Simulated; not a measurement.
Method: DFT PBE, scalar-relativistic, plane waves, PAW. All cells share a 420 eV cutoff and Γ-centred k meshes spaced at most 0.3 Å⁻¹ (0.19 for metals, 2π included).

Temperature and zero-point effects are left out. Only the structures computed here compete, so a lower one can exist. The k mesh leaves about 4 meV/atom of noise in metals. Spin–orbit coupling is left out. No run is spin-polarised.

3 distinct structures were compared, and 2 of them are shown here.

(1) Order these relaxed structures of Rb2PtC2 by energy, lowest first, with the energy over the lowest of them.
A.

Space group Cmmm (No. 65). a = 5.994 Å, b = 10.254 Å, c = 4.093 Å, α = 90.00°, β = 90.00°, γ = 90.00°
```
atom  site  symmetry       x       y       z
  Rb    4i       m2m  0.5000  0.8393  0.0000
  Pt    2a       mmm  0.0000  0.0000  0.0000
   C    4h       2mm  0.1118  0.0000  0.5000
```

B.

Space group P-3m1 (No. 164). a = 5.473 Å, b = 5.473 Å, c = 5.237 Å, α = 90.00°, β = 90.00°, γ = 120.00°
| atom | site | symmetry | x | y | z |
| --- | --- | --- | --- | --- | --- |
| Rb | 2d | 3m. | 0.3333 | 0.6667 | 0.2750 |
| Pt | 1a | -3m. | 0.0000 | 0.0000 | 0.0000 |
| C | 2c | 3m. | 0.0000 | 0.0000 | 0.3783 |

Results:

(1) B (0 meV/atom), A (515 meV/atom).

Cost: 7 of the runs behind this (PBE cell relaxation) needed 30 s to 3.1 min of wall time each (median 57 s), on 1 to 4 threads of Arm Neoverse V2 or Intel Xeon Platinum 8175M (Skylake/Cascade Lake), where recorded. Some hosts were shared with other jobs. The program was a development build.
